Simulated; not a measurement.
Point defect: Ni on a Ga site in AlGaP₂

Level of theory: DFT PBE, scalar-relativistic, plane waves, PAW. Settings: 420 eV cutoff, 2×2×2 k-mesh, shifted by half a step, Gaussian smearing of 0.01 eV, collinear spin.

Host crystal, relaxed:

```xyz
4
Lattice="3.8961 0.0000 0.0000 0.0000 3.8961 0.0000 0.0000 0.0000 5.5020" Properties=species:S:1:pos:R:3 pbc="T T T"
Al    1.9480    1.9480    2.7510
Ga    0.0000    0.0000    0.0000
P     0.0000    1.9480    1.3819
P     1.9480    0.0000    4.1201
```

Supercell of 32 atoms, rows in host cell vectors: 0 -2 1; 0 2 1; -2 0 -1. Atoms relax at the host's cell from a start displaced at random by 0.05 Å near the defect, so other minima may exist. The cell is small, so energies carry finite-size errors of tenths of an eV. The host's Kohn–Sham gap is 1.63 eV. Atoms are taken from and returned to the elements' standard states. Charged cells are corrected for image charges with the computed static dielectric tensor (mean 11.6) and aligned with the host's potential at far atoms (alignment terms reach 0.06 eV; the program doubts the alignment in some charges, where it is up to 0.06 eV). No band-filling term is added, and the Fermi level counts from the host's valence band top.

Defect: Ni on a Ga site set at (0.000, 0.000, 0.000) of the host cell. Before relaxation its nearest neighbours are 4 P at 2.39 Å.

```json
{"charge": "+1", "E_f at the valence band top (eV)": "2.14", "over the neutral state (eV)": "0.19", "moment (μB)": "2.00", "largest move (Å)": "0.13", "atoms near the site": "4 P at 2.26 Å"}
{"charge": "0", "E_f at the valence band top (eV)": "1.95", "over the neutral state (eV)": "0.00", "moment (μB)": "3.00", "largest move (Å)": "0.11", "atoms near the site": "4 P at 2.28 Å"}
{"charge": "-1", "E_f at the valence band top (eV)": "2.53", "over the neutral state (eV)": "0.58", "moment (μB)": "2.00", "largest move (Å)": "0.13", "atoms near the site": "4 P at 2.28 Å"}
```

Among the charges computed the stable one is 0 at the valence band top, changing to -1 at 0.58 eV. In charge +1 the extra carrier would gain by moving to a band edge of the host, so it isn't bound in the gap. In charge +1, -1 the cell has partly filled bands: a level of the defect may be part filled, the carrier may sit in the host's bands, or levels may cross between the k points, so transitions that involve it are doubtful.

Time and hardware: 8 of the runs behind this needed 1.9 s to 4.1 min of wall time each (median 22 s), on 1 to 4 threads of Arm Neoverse V2 (where recorded). For example: PBE single point, 7.1 s on 4 threads; PBE relaxation (3 runs), 2.7 to 4.1 min each on 4 threads. Launch command of the longest: `dft run input.yaml --threads 4 --pin off --max-ram 10240MiB --backend cpu --events-out ev --progress --plain --runs-dir out`. This isn't a like-for-like benchmark. Some machines were shared, and the program was a development build.
